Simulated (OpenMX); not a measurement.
InAs in OpenMX: convergence with NumGridK

Input of the first run (NumGridK 400 200); the others differ in this setting and in those tied to it:

The input InAs.dat:

```
System.CurrrentDirectory             ./
System.Name                          InAs
DATA.PATH                            ./DFT_DATA13
level.of.stdout                      1
level.of.fileout                     1
Species.Number                       2
<Definition.of.Atomic.Species
  In  In7.0-s3p2d1           In_PBE13
  As  As7.0-s3p2d1           As_PBE13
Definition.of.Atomic.Species>

Atoms.Number                         2
Atoms.SpeciesAndCoordinates.Unit     AU
<Atoms.SpeciesAndCoordinates
    1  In    0.0470285331   -0.1215179427    0.0570034185   6.500  6.500
    2  As    8.5327644331    8.2910288758    8.5138184245   7.500  7.500
Atoms.SpeciesAndCoordinates>

Atoms.UnitVectors.Unit               AU
<Atoms.UnitVectors
     0.0000000000    5.7031934441    5.7031934441
     5.7031934441    0.0000000000    5.7031934441
     5.7031934441    5.7031934441    0.0000000000
Atoms.UnitVectors>

scf.XcType                           GGA-PBE
scf.SpinPolarization                 off
scf.ElectronicTemperature            580.226
scf.energycutoff                     500.0
scf.maxIter                          100
scf.EigenvalueSolver                 band
scf.Kgrid                            7 7 7
scf.Mixing.Type                      rmm-diisk
scf.Init.Mixing.Weight               0.05
scf.Min.Mixing.Weight                0.001
scf.Max.Mixing.Weight                0.3
scf.Mixing.History                   25
scf.Mixing.StartPulay                8
scf.criterion                        1.0e-8
scf.stress.tensor                    on
MD.Type                              nomd
1DFFT.EnergyCutoff                   400.0
1DFFT.NumGridK                       200
```

Potentials or basis: OpenMX 2013 PBE set, In7.0-s3p2d1, As7.0-s3p2d1, grid cutoff 500 Ry.

Launch:

```console
$ openmx InAs.dat -nt 1 > InAs.std
```

The cell isn't the ideal one: atoms moved at random, drawn with an rms of 0.15 Å.

Hardware: 1 thread of Arm Neoverse N1, with other jobs on the host.

| NumGridK | energy less the tightest run, at zero smearing (meV/atom) | SCF cycles | CPU time (s) | peak memory (GiB) |
| --- | --- | --- | --- | --- |
| 400 200 | 4.64 | 16 | 71 | 0.72 |
| 900 350 | 2.25 | 16 | 72 | 0.72 |
| 1600 500 | 1.27 | 16 | 72 | 0.72 |
| 2500 700 | 2.08 | 16 | 73 | 0.72 |
| 3600 900 | 0.40 | 16 | 76 | 0.72 |
| 4900 1200 | 0.00 | 16 | 77 | 0.72 |

Against the tightest run, the energy stays within 1 meV/atom from 3600 900 on. Values are those asked for, which the program may round to a finer grid. The tightest run that finished is the yardstick and may itself not be fully converged.

Caveat, for the tightest run too: spin-orbit coupling is left out, which moves the levels of the heavy elements; an odd mesh through Γ misses points on the zone boundary, where band edges often lie; the basis of atomic orbitals isn't converged, which shifts pressures, moduli and gaps.
